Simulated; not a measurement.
A 4-atom cell of RbScS2 from a published structure, relaxed with r2SCAN: the symmetry is R-3m (No. 166, trigonal); a = 3.851 Å, c = 22.752 Å in the conventional setting, 24.35 Å³ an atom. Rb has 6 S at 3.27 Å; Sc has 6 S at 2.62 Å; S has 3 Sc at 2.62 Å and 3 Rb at 3.27 Å. One-shot G0W0@PBE on a 4×4×4 mesh (contour deformation, no spin-orbit coupling), from a PBE gap of 1.750 eV over the mesh points (the G0W0 gap is indirect on the mesh); the number N of bands summed and the screening cutoff rise together. No spin polarisation; the structure comes from an open crystallographic database, the properties from the calculation.

```
  N  cutoff (eV)  1000/N  G0W0 gap (eV)
174           80   5.747          3.212
382          140   2.618          3.299
```

Task: Lay a straight line in 1000/N through these rows.

Result: The slope is -0.0278 eV per unit of 1000/N and the intercept 3.372 eV.

Task: Predict the gap at N = 689 (210 eV).

Result: 3.372 + (-0.0278) × 1.451 = 3.332 eV; the run gives 3.344 eV, +0.012 eV from the line.

Task: With that run's result added, what limit do the last two rows suggest?

Result: Their slope is (3.344 − 3.299)/(1.451 − 2.618) = -0.0386, which meets 1/N = 0 at 3.40 eV, against 3.372 eV from the first line. The slope steepens, so 1/N isn't yet asymptotic and the true limit probably lies higher still; the k mesh isn't extrapolated.

Cost: 3 timed runs behind this (inputs of 4 atoms) took 79 s to 18 min of wall time each, on 2 threads of Arm Neoverse V2. Launch command: `dft run input.yaml --threads 2 --pin off --max-ram 3686MiB --backend cpu --events-out ev --progress --plain --runs-dir out`. The hosts were shared, and the program was a development build.
